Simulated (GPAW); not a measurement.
## BeSe: dielectric tensor with PBE

Crystal: BeSe.

```
Se Be
1.0
     0.00000    2.53500    2.53500
     2.53500    0.00000    2.53500
     2.53500    2.53500    0.00000
Se Be
1 1
Direct
  0.75000 0.75000 0.75000
  0.00000 0.00000 0.00000
```

- Program: GPAW 26.7.0
- Task: dielectric tensor
- Functional: PBE
- Potentials or basis: GPAW PAW data sets (gpaw-data 1.2.1)
- Cutoff: 600 eV
- Basis: pw
- k mesh: 7 × 7 × 7
- Occupations: fermi-dirac, width 0.001 eV
- Spin: no spin polarisation
- Response ecut: 80 eV
- Maxiter: 150
- Response k mesh: 23 × 23 × 23
- Response bands: 24
- Kernels: ["RPA", "Bootstrap", "LR0.2"]
- Coarser k mesh: 16 × 16 × 16

```yaml
Band_gap_on_the_k_mesh: 2.66 eV, indirect (least direct gap 4.70 eV)
Electronic_dielectric_tensor_diagonal: 5.56
```

Electronic dielectric tensor:
```
5.56 0.00 0.00
0.00 5.56 0.00
0.00 0.00 5.56
```

Wall time 3.4 min on 1 thread of Intel(R) Xeon(R) 6975P-C (Granite Rapids), on a shared host, peak memory 0.65 GiB.

Caveat: the long-wavelength limit can be off by a per cent or two; an odd mesh through Γ misses points on the zone boundary, where band edges often lie.
